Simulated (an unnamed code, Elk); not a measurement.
## Ge: Kohn–Sham core eigenvalues

```
CELL_PARAMETERS angstrom
-2.49590 2.65086 1.43695
2.49590 -2.65086 1.43695
2.49590 2.65086 -1.43695
ATOMIC_POSITIONS crystal
Ge 0.68594 0.93594 0.75000
Ge 0.31406 0.06406 0.25000
```

Atom numbers follow the list: Ge1, Ge2.

The cell is the one relaxed in the Materials Project (mp-1061054), not relaxed further here; entries there can be hypothetical.

Method: Elk 11.2.3 with local patches, DFT, PBE, all-electron APW+lo, Dirac cores, scalar-relativistic bands.

Numerical set-up: a Γ-centred 11×11×11 k mesh, Fermi–Dirac smearing of 0.0544 eV, R·Kmax = 8 on the mean sphere radius, lmax = 10, no spin polarisation; the unnamed code's LAPW agrees with Elk's plain run of this crystal in finding no gap (where the two part, Elk's levels and gaps are left out).

Levels are Kohn–Sham eigenvalues in eV below the Fermi level. Cores are solved by the Dirac equation on point nuclei, without Breit or QED terms; the bands are scalar-relativistic. These are initial-state values: measured binding energies are usually larger (except deep s levels of the heaviest atoms), while splittings and shifts carry over better.

Ge1 (sphere radius 2.33 bohr, 30.28 e inside): 1s 10953.2, 2s 1366.51, 2p1/2 1214.94, 2p3/2 1183.06, 3s 163.72, 3p1/2 113.76, 3p3/2 109.48

Problem. What are the spin–orbit splittings of the core shells of Ge1?

Solution. 2p 31.9 eV, 3p 4.3 eV.

Shifts from these values (positive: deeper below the Fermi level) under changes of the run:

| change | Ge1 1s (eV) | Ge1 3p3/2 (eV) |
| --- | --- | --- |
| volume scaled by 1.03 | -0.01 | -0.02 |
| functional LDA | ? | -0.46 |
| functional PBEsol | -9.18 | ? |
| volume scaled by 0.94 | +0.01 | +0.04 |
| volume scaled by 0.98 | 0.00 | +0.01 |
| volume scaled by 1.01 | 0.00 | -0.01 |
| volume scaled by 1.04 | -0.01 | -0.02 |
| volume scaled by 0.96 | +0.01 | +0.02 |
| volume scaled by 0.99 | 0.00 | +0.01 |
| volume scaled by 1.02 | 0.00 | -0.01 |
| volume scaled by 1.06 | -0.01 | -0.03 |

Problem. Fill in "Ge1 1s (eV)" for the row "functional LDA".

Solution. -20.21.

Problem. Give the missing entry: row "functional PBEsol", column "Ge1 3p3/2 (eV)".

Solution. -0.24.

Wall times with 2 atoms in the input: unnamed code, 3.3 min, on one thread (where recorded). Some hosts were shared, and the unnamed code was a development build.
